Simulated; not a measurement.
# AlN (wurtzite): single point and relaxing cell and atoms, part 1 of 2

Aim: for AlN (wurtzite), 3 runs in a chain (single point and relaxing cell and atoms).

Program: an electronic-structure code. Level of theory: DFT LDA, scalar-relativistic, plane waves, PAW. These are calculated values, not measurements.

**Measured values to compare with.**

A printed reference work, monograph reports, for a bulk crystal of AlN: lattice constant a 3.11197 ± 0.00002 Å.

“Self-assembly of well-separated AlN nanowires directly on sputtered metallic TiN films”, 2019, arxiv:1910.07391 quotes, for a bulk crystal of AlN: lattice constant c 4.9808 Å.

From “Structural and optical properties of self-assembled AlN nanowires grown on SiO2/Si substrates by molecular beam epitaxy”, 2024, arxiv:2402.00216, for a bulk crystal of AlN at 0 K: band gap 6.0343 eV (an exciton energy, a little under the gap).

How close the calculation comes is told below.

## 1. The starting structure

Symmetry: P6_3mc, No. 186, hexagonal system. The conventional cell has a = 3.112 Å, b = 3.112 Å, c = 4.980 Å, α = 90.00°, β = 90.00°, γ = 120.00°. Al (site symmetry 3m) has 4 N at 1.89 to 1.90 Å as nearest neighbours. N (site symmetry 3m) is surrounded by 4 Al at 1.89 to 1.90 Å.

Coordinates:

```cif
data_structure
_symmetry_space_group_name_H-M 'P 1'
_symmetry_Int_Tables_number 1
_cell_length_a 3.1120
_cell_length_b 3.1120
_cell_length_c 4.9800
_cell_angle_alpha 90.000
_cell_angle_beta 90.000
_cell_angle_gamma 120.000
_cell_volume 41.77
loop_
_atom_site_label
_atom_site_type_symbol
_atom_site_fract_x
_atom_site_fract_y
_atom_site_fract_z
_atom_site_occupancy
Al1 Al 0.33333 0.66667 0.00000 1
Al2 Al 0.66667 0.33333 0.50000 1
N1 N 0.33333 0.66667 0.38200 1
N2 N 0.66667 0.33333 0.88200 1
```

## 2. Single point: AlN (wurtzite), no spin

The input, input.yaml:

```yaml
crystal:
  lattice:
    - [3.112, 0.0, 0.0]
    - [-1.556, 2.6950710566, 0.0]
    - [0.0, 0.0, 4.98]
  atoms:
    - { symbol: Al, position: [0.3333333333, 0.6666666667, 0.0] }
    - { symbol: Al, position: [0.6666666667, 0.3333333333, 0.5] }
    - { symbol: "N", position: [0.3333333333, 0.6666666667, 0.382] }
    - { symbol: "N", position: [0.6666666667, 0.3333333333, 0.882] }
scf:
  occupations: { method: fixed }
output:
  forces: false
  stress: false
  eigenvalues: true
  eigenstates:
    kpoints:
      - [0, 0, 0]
      - [0.00857868, 0, 0]
      - [0.0049529, 0.0049529, 0]
      - [0, 0, 0.01585183]
      - [0.01715736, 0, 0]
      - [0.0099058, 0.0099058, 0]
      - [0, 0, 0.03170366]
      - [0.02573603, 0, 0]
      - [0.01485871, 0.01485871, 0]
      - [0, 0, 0.0475555]
      - [0.03431471, 0, 0]
      - [0.01981161, 0.01981161, 0]
      - [0, 0, 0.06340733]
      - [0.04289339, 0, 0]
      - [0.02476451, 0.02476451, 0]
      - [0, 0, 0.07925916]
    e_range: [-3, 7]
hamiltonian:
  xc: lda
kpoints:
  mp_grid: { grid: [9, 9, 6] }
```

Started as:

```sh
$ dft run input.yaml --threads 4 --pin off --max-ram 16384MiB --backend cpu --events-out ev --progress --plain --runs-dir out
```

The log of the run (excerpt; [...] marks lines left out):

```text
Warning: RAYON_NUM_THREADS=4 ignored (pool sized by the plan → 4); use --threads N
[...]
Pseudopotentials: kind: paw
Pseudopotential: Al, paw, valence charge 3, recommended cutoff 420 eV (normal), Al.paw
Pseudopotential: N, paw, valence charge 5, recommended cutoff 420 eV (normal), N.paw
Functional definition: SPW92
[...]
Crystal: 4 atoms, lattice volume = 41.768 Å³
Basis set: ecut = 420 eV, 809 PW (Γ)
Bands: 12, of which v1, the nominal top of the filled ones, is band 8 counted from 1 (7 counted from 0)
Symmetry: 12 space group operations
Space group: P63mc (ITA 186), of the structure as read, at distance tolerance 3.5e-5 Å
k-points: 48 of 486 (time reversal used)
[...]
SCF iter   1: F=—  HF=-1779.713658 eV  |F-HF|=—  |Δ(HF+E_count)|=         —  Δρ=9.30e-3  dr2=4.16e-2  ethr=1.77e-3  ⟨swp⟩=4.8  Hψ=3198  notcnv=0  defer=87
[...]
SCF iter   6: F=-1779.700803 eV  HF=-1779.700803 eV  |F-HF|=4.27e-11  |Δ(HF+E_count)|=   1.71e-9  Δρ=7.03e-7  dr2=1.07e-10  ethr=4.49e-11  ⟨swp⟩=3.1  Hψ=2904  notcnv=0
[...]
NSCF: frozen V_eff on 16 k-points
SCF converged after 6 iterations
Free energy (F): -1779.700803 eV
[...]
E sigma→0 (E₀):  -1779.700803 eV
Fermi energy:    6.862948 eV
[...]
--- Band table (eV; the first three rows and the last of 48) ---
  k-point 0: bands = ["-8.1667", "-5.9507", "0.8256", "5.9845", "5.9845", "6.6390", "6.6390", "6.8629", "11.0795", "13.4019", "17.3379", "17.8107"]
[...]
```

Wall time 0.6 s (4 threads of Intel Xeon Platinum 8559C (Emerald Rapids), shared host); peak memory 0.37 GiB.

(Continued in part 2 of 2.)
